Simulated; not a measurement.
**Energy landscape near a KSbS₂ structure**

Computed with an electronic-structure code, DFT PBE, scalar-relativistic, plane waves, PAW.

Settings: cutoff 420 eV, Γ-centred mesh 6×6×6 on the computed 8-atom cell, Gaussian smearing of 0.02 eV; no spin polarisation.

Reference cell:

```
K Sb S
1.0
     4.43184   -4.60208    0.00000
     4.43184    4.60208    0.00000
    -3.66601    0.00000    5.85873
K Sb S
2 2 4
Cartesian
  1.6823 -3.2842 4.3941
  3.5153 3.2842 1.4647
  3.5153 -0.8403 1.4647
  1.6823 0.8403 4.3941
  1.6130 0.6807 1.6285
  5.4177 0.6807 1.3009
  -0.2200 -0.6807 4.5578
  3.5847 -0.6807 4.2303
```

Each variant moves atoms of this cell by the vectors given, if any (Å), and then applies a symmetric strain (tensor components, Cartesian axes). The reference cell isn't relaxed at this level. Energies are per atom at zero smearing, counted from the reference cell. Pressure is positive in compression.

1. strain (xx yy zz yz xz xy, %) 3.13 2.13 1.70 -0.52 -2.00 0.40; moves: K1 (-0.068, 0.046, 0.043); K2 (0.040, 0.027, -0.024); Sb3 (0.071, 0.030, 0.034); Sb4 (-0.034, -0.033, -0.084); S5 (0.055, -0.168, 0.045); S6 (0.025, 0.035, 0.034); S7 (-0.039, -0.003, -0.081); S8 (-0.049, 0.066, 0.033)
2. strain (xx yy zz yz xz xy, %) 5.15 4.92 3.54 0.00 -0.15 0.00; moves: K1 (0.000, -0.021, 0.000); K2 (0.000, -0.008, 0.000); Sb4 (0.000, 0.037, 0.000); S5 (-0.041, -0.009, -0.033); S6 (0.041, -0.009, 0.033); S7 (-0.005, 0.005, -0.103); S8 (0.005, 0.005, 0.103)
3. strain (xx yy zz yz xz xy, %) -1.99 -3.23 -3.75 0.00 -0.74 0.00; moves: Sb3 (0.000, 0.029, 0.000); Sb4 (0.000, -0.029, 0.000); S5 (0.000, 0.034, 0.014); S6 (0.000, 0.034, -0.014); S7 (0.000, -0.034, 0.014); S8 (0.000, -0.034, -0.014)
4. strain (xx yy zz yz xz xy, %) 5.95 -2.21 -0.64 6.00 -4.08 -1.73; moves: K1 (-0.004, -0.143, 0.008); K2 (0.004, 0.143, -0.008); Sb3 (0.066, 0.036, -0.056); Sb4 (-0.066, -0.036, 0.056); S5 (-0.083, 0.071, 0.128); S6 (-0.051, 0.059, 0.162); S7 (0.051, -0.059, -0.162); S8 (0.083, -0.071, -0.128)
5. strain (xx yy zz yz xz xy, %) 0.51 -4.86 1.77 0.00 -1.13 0.00; moves: K1 (-0.166, 0.340, -0.171); K2 (-0.166, -0.340, -0.171); Sb3 (-0.103, -0.049, 0.008); Sb4 (-0.103, 0.049, 0.008); S5 (0.085, 0.051, 0.141); S6 (0.184, 0.028, 0.023); S7 (0.085, -0.051, 0.141); S8 (0.184, -0.028, 0.023)

The reference cell has pressure 1.07 GPa, largest force 0.207 eV/Å and gap 1.60 eV.

```csv
result,ΔE (meV/atom),P (GPa),largest force (eV/Å),gap on mesh (eV)
A,17.3,-0.47,0.90,1.58
B,143.9,2.50,1.97,1.26
C,118.1,-0.04,1.62,0.91
D,57.7,5.94,1.31,1.30
E,65.2,-3.90,1.59,1.67
```

(1) Which variant gave which result?

Spin-orbit coupling is left out, which matters for the bands of heavy elements.

## Answers

(1) A is 1, B is 5, C is 4, D is 3, E is 2. The pressure falls as the cell grows: from the smallest volume to the largest the variants are 3, 5, 4, 1, 2.

Cost: 6 runs of about 6.8 core-minutes in all, on Arm Neoverse V2 (shared hosts).